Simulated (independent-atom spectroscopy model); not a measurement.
**Photoelectron survey of Cu₃N**

Material: Cu₃N, density 6.125 g/cm³ (from a cell in the Crystallography Open Database). Peak areas are calculated for a homogeneous solid (computed cross sections, dipole angular factors, TPP-2M paths, tabulated binding energies of the elements, no chemical shifts). The TPP-2M gap parameter is set to 0, which shortens the paths if the solid is an insulator. At this photon energy non-dipole terms are ignored and TPP-2M is extrapolated. Listed are full shells bound by more than 14 eV, with kinetic energy above 150 eV and area above 1 % of the strongest (a doublet is listed only if both partners pass the cuts on binding and kinetic energy, and then whole if its stronger partner passes 1 %); Auger lines and the 2s levels of N, O and F are left out, and shallow levels are bands in real solids.

Conditions: photon energy 5414.7 eV, 54.7° between source and analyser.

```csv
binding energy (eV),assignment,relative intensity
75.1,Cu 3p3/2,11.8
77.3,Cu 3p1/2,6.4
122.5,Cu 3s,17.2
401.6,N 1s,3.3
932.7,Cu 2p3/2,84.4
952.3,Cu 2p1/2,45.2
1096.7,Cu 2s,100.0
```

Q: How do the shares of the listed intensity compare with the atomic fractions?

A: Cu: 98.8 % of the intensity, 75.0 % of the atoms; N: 1.2 % of the intensity, 25.0 % of the atoms. Subshell cross sections and mean free paths differ from peak to peak.
